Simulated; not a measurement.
# Ga2AsP: properties at the relaxed cell

An exercise on one series of results from a longer session: the logs are not shown, and one member is left open.

Method: DFT PBEsol, scalar-relativistic, plane waves, PAW.

## The structure to begin with

It takes space group R3m (No. 160, trigonal). The conventional cell has a = 3.922 Å, b = 3.922 Å, c = 19.226 Å, α = 90.00°, β = 90.00°, γ = 120.00°. Around Ga (site symmetry 3m) lie 3 P at 2.39 Å and 1 As at 2.45 Å. Ga (site symmetry 3m) is surrounded by 1 P at 2.36 Å and 3 As at 2.42 Å. P (site symmetry 3m) has 4 Ga at 2.36 to 2.39 Å as nearest neighbours. Around As (site symmetry 3m) lie 4 Ga at 2.42 to 2.45 Å.

Coordinates:

```
Ga P As
1.0
     1.96108    1.13223    6.40863
    -1.96108    1.13223    6.40863
     0.00000   -2.26446    6.40863
Ga P As
2 1 1
Direct
  0.99750 0.99750 0.99750
  0.50258 0.50258 0.50258
  0.62511 0.62511 0.62511
  0.12481 0.12481 0.12481
```

It goes back to an entry of the Materials Project, which need not be the stable form.

This cell was relaxed beforehand with the same method: volume 21.34 Å³/atom, gap on the mesh 0.96 eV.

Set-up of the first run:

input.yaml

```yaml
crystal:
  lattice:
    - [1.9412695666, 1.1207925068, 6.3438896577]
    - [-1.9412695666, 1.1207925068, 6.3438896577]
    - [0.0, -2.2415850137, 6.3438896577]
  atoms:
    - { symbol: Ga, position: [0.9975033827, 0.9975033827, 0.9975033827] }
    - { symbol: Ga, position: [0.5025786389, 0.5025786389, 0.5025786389] }
    - { symbol: P, position: [0.6251109483, 0.6251109483, 0.6251109483] }
    - { symbol: As, position: [0.12480702, 0.12480702, 0.12480702] }
basis:
  ecutwfc: 420
kpoints:
  mp_grid: { grid: [12, 12, 12] }
hamiltonian:
  xc: pbesol
scf:
  occupations: { method: gaussian, width: 0.02 }
output:
  forces: true
  stress: true
  eigenvalues: true
  write_density: true
  write_potential: true
  elf: true
  volumetric_format: npy
relax:
  adjacent_minimum: "off"
  f_tol: 0.01
  max_steps: 30
  cell: { stress_tol: 0.1, fix: [volume] }
```

Started as:

```console
> dft run input.yaml --threads 1 --pin off --max-ram 2560MiB --backend cpu --events-out ev --progress --plain --runs-dir out
```

Steps of the session up to this table: The cell scaled to 0.97 of its volume; Volume × 1.03; Volume × 0.94; Point at V/V0 = 1.06; Point at V/V0 = 0.91.

One of the session's tables, all rows but one given; the rest of the session is left out.

It belongs to the step «Equation of state». 

| volume (Å³/atom) | energy above the lowest point (meV/atom) | pressure (GPa) | gap on the mesh (eV) |
| --- | --- | --- | --- |
| 19.424 | 49.2 | 8.94 | 1.09 |
| 20.064 | 20.6 | 5.46 | 1.16 |
| 20.704 | 4.9 | 2.50 | 1.14 |
| 21.345 | 0.0 | 0.00 | 0.96 |
| 21.985 | ? | ? | ? |
| 22.625 | 16.4 | -3.90 | 0.55 |

Estimate the missing values for volume (Å³/atom) = 21.985.

Worked estimate for «energy above the lowest point (meV/atom)». A straight line through the neighbours (21.345, 0.0) and (22.625, 16.4) gives 0.0 + (16.4 − 0.0) × (21.985 − 21.345) / (22.625 − 21.345) = 8.2; a parabola fitted to 3 rows on both sides gives 3.8.

The run gave: energy above the lowest point (meV/atom): 4.3; pressure (GPa): -2.11; gap on the mesh (eV): 0.75. In «energy above the lowest point (meV/atom)» the line misses by +3.9 and the parabola by -0.5.

Caveats from the session: The gap on the mesh goes from 1.09 eV at the smallest volume to 0.55 eV at the largest, through a peak of 1.16 eV between.

Run times: 5 of the runs behind this (PBEsol fixed-volume relaxation; inputs of 4 atoms) took 1.7 to 3.1 min of wall time each (median 2.8 min), on one thread of Arm Neoverse V2 or Intel Xeon Platinum 8259CL (Skylake/Cascade Lake). The hosts were shared, so the times are rough. The program was a development build.
